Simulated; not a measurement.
## PbI2: the effect of functional

The system is PbI2.

```xyz
3
Lattice="4.5852 0.0000 0.0000 -2.2926 3.9709 0.0000 0.0000 0.0000 7.0232" Properties=species:S:1:pos:R:3 pbc="T T T"
Pb    0.0000    0.0000    0.0000
I     2.2926    1.3236    5.1621
I     0.0000    2.6472    1.8611
```

The cell isn't the ideal one: volume scaled by 1.02.

Alike in all runs:

- Program: an electronic-structure code
- Task: single point
- Potentials or basis: all-electron LAPW, scalar-relativistic
- Cutoff: 160 eV (chosen from the basis error)
- Basis error allowed: 0.002 eV/atom
- k mesh: 7 × 7 × 4
- Occupations: fermi-dirac, width 0.05 eV
- Spin: no spin polarisation

| functional | gap on the mesh (eV) | pressure (GPa) | largest force (eV/Å) |
| --- | --- | --- | --- |
| LDA | 2.05 | -1.5 | 0.16 |
| PBEsol | ? | ? | ? |
| r2SCAN | 2.63 | 0.7 | 0.02 |

Question: What does the run with functional PBEsol give?

Answer: gap on the mesh 2.13 eV; pressure -0.5 GPa; largest force 0.09 eV/Å.

Caveats: spin-orbit coupling is left out, which as a rule narrows the gap of such compounds by several tenths of an eV; an odd mesh through Γ misses points on the zone boundary, where band edges often lie; this functional lacks dispersion, which binds the layers, so the pressure and a relaxed spacing across them are unreliable (some runs).

Wall times with 3 atoms in the input: PBEsol single point, 15 s; r2SCAN single point, 19 s; LDA single point, 19 s. They ran on 2 threads of AMD EPYC 7R43 (Zen 3). Launch command: `dft run input.yaml --threads 2 --pin off --max-ram 6144MiB --backend cpu --events-out ev --progress --plain --runs-dir out`. This isn't a like-for-like benchmark. The hosts were shared with other jobs. The program was a development build.
